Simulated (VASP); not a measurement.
# SnS (Cmcm) in VASP: notebook

One crystal, SnS, is run at these levels: PBEsol; tasks: relaxation of cell and atoms.

Everything below comes from runs of VASP 6.6.1. Logs are shortened: lines on timing, memory, paths and dates and some standing lists are left out, and cuts for length are marked.

## Step 1: The structure

Symmetry: Cmcm, No. 63, orthorhombic system. Conventional cell: a = 4.148 Å, b = 11.480 Å, c = 4.177 Å, α = 90.00°, β = 90.00°, γ = 90.00°. Around Sn (site symmetry m2m) lie 5 S at 2.63 to 2.96 Å. S (site symmetry m2m) has 5 Sn at 2.63 to 2.96 Å as nearest neighbours.

Measurements of this composition are mostly on another form, of space group No. 62.

## Step 2: Relaxation of cell and atoms, PBEsol

Contents of INCAR:

```
ALGO = Normal
EDIFF = 1E-7
EDIFFG = -0.005
ENCUT = 300
GGA = PS
IBRION = 2
ISIF = 3
ISMEAR = 0
LASPH = T
LCHARG = F
LREAL = F
LWAVE = F
NELM = 60
NSW = 90
PREC = Accurate
SIGMA = 0.02
```

Contents of KPOINTS:

```
k-points
0
Gamma
  10 10 8
```

Contents of POSCAR:

```
SnS
1.0
    2.0740000000     -5.7400000000      0.0000000000
    2.0740000000      5.7400000000      0.0000000000
    0.0000000000      0.0000000000      4.1770000000
Sn S
2 2
Direct
    0.8800000000      0.1200000000      0.2500000000
    0.1200000000      0.8800000000      0.7500000000
    0.6510000000      0.3490000000      0.2500000000
    0.3490000000      0.6510000000      0.7500000000
```

Potentials or basis: VASP PAW PBE potentials, release 64 (Sn_d, S).

Started as:

```sh
$ cat potpaw_PBE.64/Sn_d/POTCAR potpaw_PBE.64/S/POTCAR > POTCAR
$ mpirun -np 1 vasp_std > vasp.out
```

OUTCAR:

```text
EDIFF = 1E-7
   EDIFFG = -0.005
   ENCUT = 300
   GGA = PS
   IBRION = 2
   ISIF = 3
   ISMEAR = 0
   LASPH = T
   LREAL = F
   NELM = 60
   NSW = 90
   PREC = Accurate

 ion  position               nearest neighbor table
   1  0.880  0.120  0.250-   3 2.63   4 2.96   4 2.96   4 2.96   4 2.96   2 3.46   2 3.46
   2  0.120  0.880  0.750-   4 2.63   3 2.96   3 2.96   3 2.96   3 2.96   1 3.46   1 3.46
   3  0.651  0.349  0.250-   1 2.63   2 2.96   2 2.96   2 2.96   2 2.96
   4  0.349  0.651  0.750-   2 2.63   1 2.96   1 2.96   1 2.96   1 2.96

  LATTYP: Found a base centered orthorhombic cell.
 ALAT       =     4.1480000000
 B/A-ratio  =     2.7675988428
 C/A-ratio  =     1.0069913211

  Lattice vectors:

 A1 = (   2.0740000000,  -5.7400000000,   0.0000000000)
 A2 = (   2.0740000000,   5.7400000000,   0.0000000000)
 A3 = (   0.0000000000,   0.0000000000,   4.1770000000)

Analysis of symmetry for initial positions (statically):
=====================================================================
 Subroutine PRICEL returns:
 Original cell was already a primitive cell.

 Routine SETGRP: Setting up the symmetry group for a
 base centered orthorhombic supercell.

 Subroutine GETGRP returns: Found  8 space group operations
 (whereof  4 operations were pure point group operations)
 out of a pool of  8 trial point group operations.

The static configuration has the point symmetry C_2h.
 The point group associated with its full space group is D_2h.

Analysis of symmetry for dynamics (positions and initial velocities):
=====================================================================
 Subroutine PRICEL returns:
 Original cell was already a primitive cell.

 Routine SETGRP: Setting up the symmetry group for a
 base centered orthorhombic supercell.

 Subroutine GETGRP returns: Found  8 space group operations
 (whereof  4 operations were pure point group operations)
 out of a pool of  8 trial point group operations.

The dynamic configuration has the point symmetry C_2h.
 The point group associated with its full space group is D_2h.

 Subroutine INISYM returns: Found  8 space group operations
 (whereof  4 operations are pure point group operations),
 and found     1 'primitive' translations

----------------------------------------------------------------------------------------

                                     Primitive cell

  volume of cell :      99.4524

  direct lattice vectors                    reciprocal lattice vectors
     2.074000000 -5.740000000  0.000000000     0.241080039 -0.087108014  0.000000000
     2.074000000  5.740000000  0.000000000     0.241080039  0.087108014  0.000000000
     0.000000000  0.000000000  4.177000000     0.000000000  0.000000000  0.239406272

[... 88 lines left out ...]
   LREAL  =      F    real-space projection
   EDIFFG = -.5E-02   stopping-criterion for IOM
   NSW    =     90    number of steps for IOM
   IBRION =      2    ionic relax: 0-MD 1-quasi-New 2-CG
   NFREE  =      1    steps in history (QN), initial steepest desc. (CG)
   ISIF   =      3    stress and relaxation
   ISYM   =      2    0-nonsym 1-usesym 2-fastsym
   POTIM  = 0.5000    time-step for ionic-motion
   TEBEG  =    0.0;   TEEND  =   0.0 temperature during run
   PSTRESS=    0.0 pullay stress
   NELECT =      40.0000    total number of electrons
   NUPDOWN=      -1.0000    fix difference up-down
   EMIN   =  10.00;   EMAX   =-10.00  energy-range for DOS
   EFERMI =   0.00;   METHOD = LEGACY
   ISMEAR =     0;   SIGMA  =   0.02  broadening in eV -4-tet -1-fermi 0-gaus
   EFERMI_NEDOS =   21; number of points for ismear=-14 and -15
   IALGO  =     38    algorithm
   IMIX   =      4    mixing-type and parameters
     AMIX     =   0.40;   BMIX     =  1.00
     AMIX_MAG =   1.60;   BMIX_MAG =  1.00
  volume/ion in A,a.u.               =      24.86       167.78
  Fermi-wavevector in a.u.,A,eV,Ry     =   1.208435  2.283610 19.868778  1.460314
  Thomas-Fermi vector in A             =   2.344042
   LORBIT       =      0    0 simple, 1 ext, 2 COOP (PROOUT), +10 PAW based schemes
   GGA     = PS    functional components
   LHFCALC =     F    Hartree Fock is set to
   AEXX    =    0.0000 exact exchange contribution
   IVDW    =     0    specifies the selected vdW correction
   LEPSILON=     F    determine dielectric tensor
   LRPA    =     F    only Hartree local field effects (RPA)
 conjugate gradient relaxation of ions
 non-spin polarized calculation
 Gauss-broadening in eV      SIGMA  =   0.02
  energy-cutoff  :      300.00
  volume of cell :       99.45
 maximum number of plane-waves:      1192
   NGX = 17   NGY = 17   NGZ = 11

--------------------------------------- Ionic step        1  -------------------------------------------

 number of electron      39.9999992 magnetization

 Free energy of the ion-electron system (eV)
  ---------------------------------------------------
  ext. energy  EPLUGINS =         0.00000000
  ---------------------------------------------------
  free energy    TOTEN  =       -19.02636341 eV

  energy without entropy =      -19.02636341  energy(sigma->0) =      -19.02636341

 E-fermi :   5.8008     XC(G=0):  -9.9398

 val. band max:        5.6863046897   @ k =   0.3000   0.3000   0.0000
 cond. band min:       6.2638546723   @ k =   0.5000   0.5000   0.0000
 fundamental gap:      0.5775499826
 Fermi energy:         5.8008043232

 k-point     1 :       0.0000    0.0000    0.0000
  band No.  band energies     occupation
      1     -15.4759      2.00000
      2     -15.4736      2.00000
      3     -15.4544      2.00000
      4     -15.4488      2.00000
      5     -15.4465      2.00000
      6     -15.4286      2.00000
[... 746 lines left out ...]
  FREE ENERGIE OF THE ION-ELECTRON SYSTEM (eV)
  ---------------------------------------------------
  free  energy   TOTEN  =       -19.1571162936 eV

  energy  without entropy=      -19.1571162936  energy(sigma->0) =      -19.15711629

[... ionic steps 4 to 14 ...]

--------------------------------------- Ionic step       15  -------------------------------------------

 number of electron      40.0000004 magnetization

------------------------ aborting loop because EDIFF is reached ----------------------------------------
[... 71 lines left out ...]
--------------------------------------- Ionic step       17  -------------------------------------------

 number of electron      39.9999998 magnetization

 Free energy of the ion-electron system (eV)
  ---------------------------------------------------
  ext. energy  EPLUGINS =         0.00000000
  ---------------------------------------------------
  free energy    TOTEN  =       -19.16860539 eV

  energy without entropy =      -19.16857099  energy(sigma->0) =      -19.16858819

 E-fermi :   7.1014     XC(G=0): -10.3350

 val. band max:        7.0995740915   @ k =   0.3000   0.3000   0.0000
 cond. band min:       7.2787460794   @ k =   0.5000   0.5000   0.1250
 fundamental gap:      0.1791719879
 Fermi energy:         7.1014421967

 k-point     1 :       0.0000    0.0000    0.0000
  band No.  band energies     occupation
      1     -14.4449      2.00000
      2     -14.4392      2.00000
      3     -14.4157      2.00000
      4     -14.4146      2.00000
      5     -14.4112      2.00000
      6     -14.4112      2.00000
[... 670 lines left out ...]
  FREE ENERGIE OF THE ION-ELECTRON SYSTEM (eV)
  ---------------------------------------------------
  free  energy   TOTEN  =       -19.1686053867 eV

  energy  without entropy=      -19.1685709894  energy(sigma->0) =      -19.16858819

 reached required accuracy - stopping structural energy minimisation
```

OSZICAR:

```text
N       E                     dE             d eps       ncg     rms          rms(c)
DAV:   1     0.292380516369E+03    0.29238E+03   -0.15121E+04  7528   0.157E+03
DAV:   2     0.135130163294E+02   -0.27887E+03   -0.27557E+03  8264   0.409E+02
[... 155 lines left out ...]
DAV:   1    -0.191688479011E+02   -0.26658E-03   -0.10211E-02  8312   0.788E-01    0.876E-02
DAV:   2    -0.191686991867E+02    0.14871E-03   -0.53766E-04 10280   0.312E-01    0.521E-02
DAV:   3    -0.191686048464E+02    0.94340E-04   -0.15298E-04 10712   0.179E-01    0.985E-03
DAV:   4    -0.191686060934E+02   -0.12470E-05   -0.36933E-05  9040   0.549E-02    0.514E-03
DAV:   5    -0.191686053940E+02    0.69942E-06   -0.21348E-06  9072   0.173E-02    0.174E-03
DAV:   6    -0.191686053867E+02    0.73069E-08   -0.91096E-08  5088   0.412E-03
  17 F= -.19168605E+02 E0= -.19168588E+02  d E =-.793997E-04
```

CONTCAR:

```text
SnS
   1.00000000000000
     2.0158897014259893   -5.6248037939018651    0.0000000000000000
     2.0158897014259893    5.6248037939018651   -0.0000000000000000
     0.0000000000000000   -0.0000000000000000    4.0288805747078742
  Sn              S
     2     2
Direct
     0.8772641216277053    0.1227358783722947    0.2500000000000000
     0.1227358783722947    0.8772641216277053    0.7500000000000000
     0.6471607311703357    0.3528392688296643    0.2500000000000000
     0.3528392688296643    0.6471607311703357    0.7500000000000000

  0.00000000E+00  0.00000000E+00  0.00000000E+00
  0.00000000E+00  0.00000000E+00  0.00000000E+00
  0.00000000E+00  0.00000000E+00  0.00000000E+00
  0.00000000E+00  0.00000000E+00  0.00000000E+00
```

Run time: 9.6 min. Hardware: 1 thread of Intel Xeon 6975P-C (Granite Rapids), shared host; peak memory 0.28 GiB.

What came out:

```
Free energy                            : -19.1686 eV
Relaxed volume                         : 22.84 Å³/atom
Relaxed cell                           : a = 5.975 Å, b = 5.975 Å, c = 4.029 Å, α = 90.00°, β = 90.00°, γ = 140.57°
Space group after relaxing (to 0.05 Å) : Cmcm (No. 63)
Energy gained by relaxing              : 35.6 meV/atom
Ionic steps                            : 17
Pressure after relaxing                : 0.0 GPa
Band gap on the k mesh                 : none (metal or under the smearing width)
```

Step by step:
```tsv
step	energy change (eV)	largest force (eV/Å)	pressure (GPa)	volume (Å³)
1	0.0000	0.4842	-4.68	99.45
2	-0.1135	0.3876	2.13	89.36
3	-0.1308	0.2433	0.06	91.86
4	-0.1387	0.0676	0.04	91.48
5	-0.1387	0.0645	0.05	91.47
6	-0.1394	0.0559	-0.02	91.54
7	-0.1407	0.0417	-0.20	91.75
8	-0.1402	0.0526	-0.58	92.15
9	-0.1411	0.0456	-0.36	91.90
10	-0.1415	0.0308	-0.25	91.76
11	-0.1419	0.0244	-0.01	91.43
12	-0.1419	0.0252	0.01	91.41
13	-0.1420	0.0195	0.01	91.39
14	-0.1422	0.0030	0.02	91.33
15	-0.1422	0.0031	0.03	91.31
16	-0.1422	0.0018	0.00	91.34
17	-0.1422	0.0013	-0.02	91.37
```

Final structure:
```
Sn S
1.0
     2.01589   -5.62480    0.00000
     2.01589    5.62480    0.00000
     0.00000    0.00000    4.02888
Sn S
2 2
Cartesian
  2.0159 -4.2441 1.0072
  2.0159 4.2441 3.0217
  2.0159 -1.6555 1.0072
  2.0159 1.6555 3.0217
```

Levels at points of the mesh, in eV from the Fermi level:
| k point | band 16 | band 17 | band 18 | band 19 | band 20 | band 21 | band 22 | band 23 | band 24 |
| --- | --- | --- | --- | --- | --- | --- | --- | --- | --- |
| (0.00, 0.00, 0.00) | -4.22 | -3.83 | -2.99 | -2.40 | -0.97 | 3.12 | 3.80 | 3.96 | 4.58 |
| (0.50, 0.00, 0.00) | -3.35 | -2.58 | -2.35 | -1.08 | -0.24 | 1.02 | 1.10 | 1.20 | 2.40 |
| (0.50, 0.50, 0.00) | -3.81 | -2.97 | -2.43 | -2.33 | -0.99 | -0.02 | 3.26 | 3.44 | 4.03 |
| (0.00, 0.00, 0.50) | -4.26 | -2.44 | -2.44 | -0.55 | -0.55 | 0.70 | 0.70 | 1.52 | 1.52 |
| (0.50, 0.00, 0.50) | -5.75 | -4.62 | -4.62 | -2.27 | -2.27 | 2.22 | 2.22 | 4.61 | 4.61 |
| (0.50, 0.50, 0.50) | -2.57 | -2.32 | -2.32 | -1.38 | -1.38 | 1.75 | 1.75 | 2.13 | 2.13 |

Caveat: the cutoff is under 1.25 times the usual one of these potentials, so pressure, stress and relaxed cells hold a basis-set (Pulay) error; the PAW data sets were made with another functional, which shifts forces and pressure a little.

## Step 3: Relaxation of cell and atoms, PBEsol

INCAR, as its differences from that of step 2:

```diff
@@ -3,3 +3,3 @@
 EDIFFG = -0.005
-ENCUT = 300
+ENCUT = 600
 GGA = PS
```

Contents of KPOINTS:

```
k-points
0
Gamma
  4 4 4
```

POSCAR is that of step 2.

Potentials or basis: VASP PAW PBE potentials, release 64 (Sn_d, S).

Started as:

```sh
$ cat potpaw_PBE.64/Sn_d/POTCAR potpaw_PBE.64/S/POTCAR > POTCAR
$ mpirun -np 1 vasp_std > vasp.out
```

OUTCAR:

```text
EDIFF = 1E-7
   EDIFFG = -0.005
   ENCUT = 600
   GGA = PS
   IBRION = 2
   ISIF = 3
   ISMEAR = 0
   LASPH = T
   LREAL = F
   NELM = 60
   NSW = 90
   PREC = Accurate

 ion  position               nearest neighbor table
   1  0.880  0.120  0.250-   3 2.63   4 2.96   4 2.96   4 2.96   4 2.96   2 3.46   2 3.46
   2  0.120  0.880  0.750-   4 2.63   3 2.96   3 2.96   3 2.96   3 2.96   1 3.46   1 3.46
   3  0.651  0.349  0.250-   1 2.63   2 2.96   2 2.96   2 2.96   2 2.96
   4  0.349  0.651  0.750-   2 2.63   1 2.96   1 2.96   1 2.96   1 2.96

  LATTYP: Found a base centered orthorhombic cell.
 ALAT       =     4.1480000000
 B/A-ratio  =     2.7675988428
 C/A-ratio  =     1.0069913211

  Lattice vectors:

 A1 = (   2.0740000000,  -5.7400000000,   0.0000000000)
 A2 = (   2.0740000000,   5.7400000000,   0.0000000000)
 A3 = (   0.0000000000,   0.0000000000,   4.1770000000)

Analysis of symmetry for initial positions (statically):
=====================================================================
 Subroutine PRICEL returns:
 Original cell was already a primitive cell.

 Routine SETGRP: Setting up the symmetry group for a
 base centered orthorhombic supercell.

 Subroutine GETGRP returns: Found  8 space group operations
 (whereof  4 operations were pure point group operations)
 out of a pool of  8 trial point group operations.

The static configuration has the point symmetry C_2h.
 The point group associated with its full space group is D_2h.
[... 164 lines left out ...]

  energy without entropy =      -19.05671559  energy(sigma->0) =      -19.05671559

 E-fermi :   5.5986     XC(G=0):  -9.9410

 val. band max:        5.5009014519   @ k =   0.5000   0.0000   0.0000
 cond. band min:       6.2621406572   @ k =   0.5000   0.5000   0.0000
 fundamental gap:      0.7612392053
 Fermi energy:         5.5986179281

 k-point     1 :       0.0000    0.0000    0.0000
  band No.  band energies     occupation
      1     -15.4983      2.00000
      2     -15.4971      2.00000
      3     -15.4767      2.00000
      4     -15.4722      2.00000
      5     -15.4712      2.00000
      6     -15.4529      2.00000
[... 663 lines left out ...]
  FREE ENERGIE OF THE ION-ELECTRON SYSTEM (eV)
  ---------------------------------------------------
  free  energy   TOTEN  =       -19.1731091009 eV

  energy  without entropy=      -19.1731091009  energy(sigma->0) =      -19.17310910

[... ionic steps 4 to 14 ...]

--------------------------------------- Ionic step       15  -------------------------------------------

 number of electron      40.0000009 magnetization

------------------------ aborting loop because EDIFF is reached ----------------------------------------
[... 71 lines left out ...]
--------------------------------------- Ionic step       17  -------------------------------------------

 number of electron      40.0000009 magnetization

 Free energy of the ion-electron system (eV)
  ---------------------------------------------------
  ext. energy  EPLUGINS =         0.00000000
  ---------------------------------------------------
  free energy    TOTEN  =       -19.18638161 eV

  energy without entropy =      -19.18638161  energy(sigma->0) =      -19.18638161

 E-fermi :   6.8034     XC(G=0): -10.2715

 val. band max:        6.6866746945   @ k =   0.5000   0.0000   0.0000
 cond. band min:       6.9508940374   @ k =   0.5000   0.5000   0.0000
 fundamental gap:      0.2642193429
 Fermi energy:         6.8034126326

 k-point     1 :       0.0000    0.0000    0.0000
  band No.  band energies     occupation
      1     -14.5990      2.00000
      2     -14.5910      2.00000
      3     -14.5688      2.00000
      4     -14.5683      2.00000
      5     -14.5675      2.00000
      6     -14.5672      2.00000
[... 587 lines left out ...]
  FREE ENERGIE OF THE ION-ELECTRON SYSTEM (eV)
  ---------------------------------------------------
  free  energy   TOTEN  =       -19.1863816131 eV

  energy  without entropy=      -19.1863816131  energy(sigma->0) =      -19.18638161

 reached required accuracy - stopping structural energy minimisation
```

OSZICAR:

```text
N       E                     dE             d eps       ncg     rms          rms(c)
DAV:   1     0.375157738109E+03    0.37516E+03   -0.21615E+04  1016   0.237E+03
DAV:   2     0.302797504495E+02   -0.34488E+03   -0.34076E+03  1064   0.555E+02
DAV:   3    -0.177286596028E+02   -0.48008E+02   -0.47053E+02  1288   0.173E+02
DAV:   4    -0.196331326994E+02   -0.19045E+01   -0.19029E+01  1144   0.379E+01
[... 156 lines left out ...]
DAV:   3    -0.191863812732E+02    0.72008E-05   -0.24812E-05  1352   0.578E-02    0.584E-03
DAV:   4    -0.191863812123E+02    0.60906E-07   -0.19179E-06  1520   0.122E-02    0.262E-03
DAV:   5    -0.191863814058E+02   -0.19350E-06   -0.14785E-07   648   0.451E-03    0.113E-03
DAV:   6    -0.191863815900E+02   -0.18417E-06   -0.65932E-08   512   0.294E-03    0.276E-04
DAV:   7    -0.191863816131E+02   -0.23067E-07   -0.16273E-08   504   0.134E-03
  17 F= -.19186382E+02 E0= -.19186382E+02  d E =-.878662E-04
```

It took 6.4 min on 1 thread of Intel Xeon 6975P-C (Granite Rapids), shared host; peak memory 0.32 GiB.

Results:

```yaml
Free_energy: -19.1864 eV
Relaxed_volume: 23.13 Å³/atom
Relaxed_cell: a = 6.021 Å, b = 6.021 Å, c = 4.039 Å, α = 90.00°, β = 90.00°, γ = 140.81°
Space_group_after_relaxing_to_0.05_Å: Cmcm (No. 63)
Energy_gained_by_relaxing: 32.4 meV/atom
Ionic_steps: 17
Pressure_after_relaxing: 0.0 GPa
Largest_force_after_relaxing: 0.003 eV/Å
Band_gap_on_the_k_mesh: 0.26 eV, indirect (least direct gap 0.99 eV)
```

Forces in eV/Å, atoms in the order of the input:
```
Sn   0.000 -0.003  0.000
Sn   0.000  0.003  0.000
S    0.000 -0.002  0.000
S    0.000  0.002  0.000
```

Step by step:
| step | energy change (eV) | largest force (eV/Å) | pressure (GPa) | volume (Å³) |
| --- | --- | --- | --- | --- |
| 1 | 0.0000 | 0.5191 | -4.29 | 99.45 |
| 2 | -0.1037 | 0.3279 | 1.93 | 90.16 |
| 3 | -0.1164 | 0.2155 | 0.18 | 92.31 |
| 4 | -0.1245 | 0.0957 | 0.13 | 92.13 |
| 5 | -0.1245 | 0.0978 | 0.13 | 92.13 |
| 6 | -0.1258 | 0.0881 | 0.02 | 92.36 |
| 7 | -0.1278 | 0.0610 | -0.28 | 93.06 |
| 8 | -0.1287 | 0.0450 | 0.01 | 92.75 |
| 9 | -0.1287 | 0.0514 | 0.08 | 92.68 |
| 10 | -0.1290 | 0.0406 | 0.07 | 92.68 |
| 11 | -0.1293 | 0.0175 | 0.06 | 92.68 |
| 12 | -0.1295 | 0.0106 | -0.07 | 92.84 |
| 13 | -0.1295 | 0.0095 | -0.09 | 92.86 |
| 14 | -0.1296 | 0.0186 | -0.01 | 92.69 |
| 15 | -0.1296 | 0.0202 | 0.01 | 92.65 |
| 16 | -0.1297 | 0.0070 | 0.01 | 92.55 |
| 17 | -0.1297 | 0.0032 | 0.01 | 92.52 |

Final structure:
```
Sn S
1.0
     2.01914   -5.67227    0.00000
     2.01914    5.67227    0.00000
     0.00000    0.00000    4.03918
Sn S
2 2
Direct
  0.87536 0.12464 0.25000
  0.12464 0.87536 0.75000
  0.64726 0.35274 0.25000
  0.35274 0.64726 0.75000
```

Caveat: the PAW data sets were made with another functional, which shifts forces and pressure a little; spin-orbit coupling is left out, which moves the levels of the heavy elements. A k mesh can miss the band edges.
